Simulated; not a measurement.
Runs of the program on TiNi. It takes space group Pm-3m (No. 221, cubic). Conventional cell: a = 2.988 Å, b = 2.988 Å, c = 2.988 Å, α = 90.00°, β = 90.00°, γ = 90.00°. Around Ni (site symmetry m-3m) lie 8 Ti at 2.59 Å. Ti (site symmetry m-3m) is surrounded by 8 Ni at 2.59 Å. The cell comes from a database or a generator and needn't be the stable form of this composition.

| task | level | cell | k mesh | cutoff (eV) | smearing | gap on the mesh (eV) | pressure (GPa) | moment (μB) | relaxed volume (Å³/atom) |
| --- | --- | --- | --- | --- | --- | --- | --- | --- | --- |
| single point | PBE | as given | 9 × 9 × 9 | 280 | gaussian 0.012 eV | none | 3.8 | 0.35 | - |
| relaxation of cell and atoms | RPBE+D3(BJ) | relaxed | 9 × 9 × 9 | - | fermi-dirac 0.05 eV | - | 0.0 | 0.00 | 11.27 |
| band structure | PBEsol | as given | 9 × 9 × 9 | 279 | fermi-dirac 0.05 eV | - | (b) | 0.00 | - |
| relaxation of cell and atoms | RPBE | relaxed | 9 × 9 × 9 | - | fermi-dirac 0.05 eV | - | 0.0 | 0.00 | 14.01 |
| phonons | PBE | as given | 7 × 7 × 7 | 298 | fermi-dirac 0.05 eV | none | - | 0.00 | - |
| relaxation of cell and atoms | RPBE+D4 | relaxed | 9 × 9 × 9 | - | fermi-dirac 0.05 eV | - | 0.0 | 0.00 | 13.45 |
| single point | PBE | as given | 9 × 9 × 9 | 280 | gaussian 0.022 eV | none | 3.8 | 0.35 | - |
| relaxation of cell and atoms | revPBE | relaxed | 9 × 9 × 9 | - | fermi-dirac 0.05 eV | - | 0.0 | 0.00 | 13.90 |
| relaxation of cell and atoms | PBE | relaxed | 9 × 9 × 9 | - | fermi-dirac 0.05 eV | - | 0.0 | 0.00 | (a) |

Alike in all rows: potentials or basis all-electron LAPW, scalar-relativistic; spin collinear, ferromagnetic start; basis error allowed 0.001 eV/atom.

Q: Estimate the missing entries.

A: (a) 13.64; (b) -3.1.

Caveats: the starting moments weren't kept (some runs); the volume moved by over 15 % (some runs); the k mesh is thin for a metal, which can move the energy by tens of meV per atom (some runs); a metal's response needs a denser mesh (some runs); the program listed the state as in doubt (some runs).

A gap of «none» marks a metal or a gap under the smearing width.

The runs don't all hold the same shells in valence.

Cost: 9 timed runs behind this took 18 to 49 s of wall time each (median 40 s), on 2 threads of Arm Neoverse V1. For example: PBE single point (2 runs), 18 s each; PBEsol band structure, 20 s; RPBE cell relaxation, 40 s; PBE cell relaxation, 43 s; RPBE+D3(BJ) cell relaxation, 48 s; revPBE cell relaxation, 49 s. Launch command: `dft run input.yaml --threads 2 --pin off --max-ram 6144MiB --backend cpu --events-out ev --progress --plain --runs-dir out`. This isn't a like-for-like benchmark. The hosts were shared, so the times are rough. The program was a development build.
